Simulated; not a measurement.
## Calculated with an electronic-structure code: TiPbO3, single run

Run with:

```bash
dft run input.yaml --threads 1 --pin off --max-ram 2560MiB --backend cpu --events-out ev --progress --plain --runs-dir out
```

The input file (plane waves):

```yaml
crystal:
  lattice:
    - [3.91701928, 0.0, 3.91701928]
    - [0.0, 3.91701928, 0.0]
    - [3.91701928, 0.0, -3.91701928]
  atoms:
    - { symbol: Pb, position: [0.0, 0.0, 0.0] }
    - { symbol: Pb, position: [0.5, 0.0, 0.5] }
    - { symbol: Ti, position: [0.0, 0.5, 0.5] }
    - { symbol: Ti, position: [0.5, 0.5, 0.0] }
    - { symbol: O, position: [0.25, 0.5, 0.75] }
    - { symbol: O, position: [0.75, 0.5, 0.25] }
    - { symbol: O, position: [0.0, 0.0, 0.5] }
    - { symbol: O, position: [0.5, 0.0, 0.0] }
    - { symbol: O, position: [0.25, 0.5, 0.25] }
    - { symbol: O, position: [0.75, 0.5, 0.75] }
  symmetry: { tolerance: 0.0003 }
kpoints:
  mp_grid: { grid: [3, 5, 3], shift: [0, 0, 0] }
magnetization:
  spin_polarized: false
scf:
  occupations: { method: fermi_dirac, width: 0.0125 }
  mixing: { algorithm: anderson, beta: 0.001, ndim: 1 }
  max_iter: 60
hamiltonian:
  pseudopotentials: { kind: paw }
  xc: pbe
  hubbard:
    projectors: all-electron-ortho-atomic
    sites: [{ species: Ti, l: d, u_eff: 1.36 }]
basis:
  ecutwfc: 420
output:
  forces: true
  stress: true
  eigenvalues: true
```

Origin of the cell: a database entry, scaled a little.

Output (shortened):

```
Pb: projections on atomic orbitals take those of the free atom [Xe 4f14] 5d10 6s2 6p2, of charge +0.00 (hamiltonian.pseudopotentials.projection_atoms); the dataset's partial waves leave at mo […]
Ti: projections on atomic orbitals take those of the free atom [Ne] 3s2 3p6 3d2 4s2, of charge +0.00 (hamiltonian.pseudopotentials.projection_atoms); the dataset's partial waves leave at most […]
O: projections on atomic orbitals take those of the free atom [He] 2s2 2p4, of charge +0.00 (hamiltonian.pseudopotentials.projection_atoms); the dataset's partial waves leave at most 1.9e-8 o […]
Pseudopotentials: kind: paw
Pseudopotential: Pb, paw, valence charge 14, recommended cutoff 420 eV (normal), Pb.paw
Pseudopotential: Ti, paw, valence charge 12, recommended cutoff 420 eV (normal), Ti.paw
Pseudopotential: O, paw, valence charge 6, recommended cutoff 420 eV (normal), O.paw
Functional definition: PBE
  exchange = pbe_x(kappa = kappa, mu = beta*pi^2/3)
  correlation = pbe_c(beta = beta)
Crystal: 10 atoms, lattice volume = 120.198 Å³
Basis set: ecut = 420 eV, 2369 PW (Γ), exchange–correlation on 80×54×80 points (8 copies of the dense FFT grid, shifted against one another)
[… 10 lines left out …]
Initial density: superposition of atomic densities (chi_scale 0.1, normalization cell, long waves of neutral atoms under a Hubbard term (reshape's long-wave potential 0.00 eV rms, cloud 2.26 Å wide))
Functional: x = pbe(κ = 0.804, μ = 0.219515), c = pbe(β = 0.066725)
SCF iter   1: F=—  HF=-32223.746043 eV  Δρ=6.14e-2  dr2=6.03e0
SCF iter   2: F=—  HF=-32223.741881 eV  Δρ=6.14e-2  dr2=6.03e0
SCF iter   3: F=—  HF=-32223.737905 eV  Δρ=6.13e-2  dr2=6.01e0
SCF iter   4: F=—  HF=-32223.733936 eV  Δρ=6.12e-2  dr2=6.00e0
[… 31 lines left out …]
SCF iter  36: F=—  HF=-32222.220078 eV  Δρ=7.67e-5  dr2=5.48e-6
SCF iter  37: F=—  HF=-32222.220077 eV  Δρ=1.31e-5  dr2=1.95e-7
SCF iter  38: F=-32222.220077 eV  HF=-32222.220077 eV  Δρ=2.22e-6  dr2=4.55e-9
SCF iter  39: F=-32222.220077 eV  HF=-32222.220077 eV  Δρ=2.22e-6  dr2=4.56e-9
the search or the solves at the SCF's close seem to have found levels that the self-consistency loop had missed (the run counts 1). By its estimate they hold under 1e-12 electrons; where the […]
SCF 1 converged in 39 iterations: F = -32222.220077 eV  dr2 = 4.56e-9
SCF converged after 39 iterations
Free energy (F): -32222.220077 eV
Harris-Foulkes:  -32222.220077 eV  (|F-HF|=3.94e-9)
Internal energy: -32222.220077 eV  (E = F + TS)
E sigma→0 (E₀):  -32222.220077 eV
[… 25 lines left out …]
  atom   7  O      0.000000     0.000000     0.000000
  atom   8  O      0.000000     0.000000    -0.000000
  atom   9  O      0.000000     0.000000     0.000000
  atom  10  O      0.000000     0.000000     0.000000
  max |Σ_I F_I| component: 0.0 eV/Å
--- Stress (GPa, compression-positive) ---
        7.468969       0.000000       0.000000
        0.000000       7.657513      -0.000000
       -0.000000       0.000000       7.468969
  P = ⅓ Tr σ = 7.5318 GPa (75.318 kbar)
Occupation matrices written to <dir>
```

**Question.** What is wrong with this input?

**Answer.** It holds mixing far too weak: `scf.mixing` typed as { algorithm: anderson, beta: 0.001, ndim: 1 }. Self-consistency was reached. It reached the result of a sound input all the same, in 39 SCF iterations against 10.

The run took 38 s on 1 thread of Intel(R) Xeon(R) Platinum 8488C (Sapphire Rapids), with other jobs on the host, peak memory 0.56 GiB, from the program's own first density.
